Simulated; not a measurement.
Runs of the program on CuO. The structure is orthorhombic, space group Cccm (No. 66). Conventional cell: a = 3.982 Å, b = 4.307 Å, c = 5.156 Å, α = 90.00°, β = 90.00°, γ = 90.00°. Cu (site symmetry 2/m) is surrounded by 4 O at 1.95 Å. Around O (site symmetry 222) lie 4 Cu at 1.95 Å. Measurements of this composition are mostly on another form, of space group No. 15.

| level | U | hubbard projectors | double counting | gap on the mesh (eV) | pressure (GPa) |
| --- | --- | --- | --- | --- | --- |
| PBE+U | Cu d U = 5 eV | ortho-atomic (the default) | fll (the default) | none | 4.1 |
| PBE | - | - | - | none | 1.4 |
| PBE+U | Cu d U = 3 eV | ortho-atomic (the default) | fll (the default) | none | 2.9 |
| PBE+U | Cu d U = 4 eV | ortho-atomic (the default) | fll (the default) | none | (b) |
| PBE+U | Cu d U = 6 eV | ortho-atomic (the default) | fll (the default) | none | (a) |

Alike in all rows: task projected density of states; potentials or basis built-in PAW; no spin polarisation; cell as given; k mesh 9 × 9 × 5; cutoff (eV) 420; smearing fermi-dirac 0.05 eV.

Problem. Fill in the values left out.

Solution. (a) 4.7; (b) 3.5.

Caveats: the run has no spin polarisation; U without spin polarisation on a metal has little footing (some runs); semilocal functionals often make such compounds metallic where correlation or magnetic order opens a gap, which also shifts bond lengths (some runs).

A gap of «none» marks a metal or a gap under the smearing width.

Time and hardware: 5 timed runs behind this (inputs of 4 atoms) needed 12 to 15 s of wall time each (median 14 s), on 2 threads of Arm Neoverse V1. Launch command: `dft run input.yaml --threads 2 --pin off --max-ram 5632MiB --backend cpu --events-out ev --progress --plain --runs-dir out`. The hosts were shared, and the program was a development build.
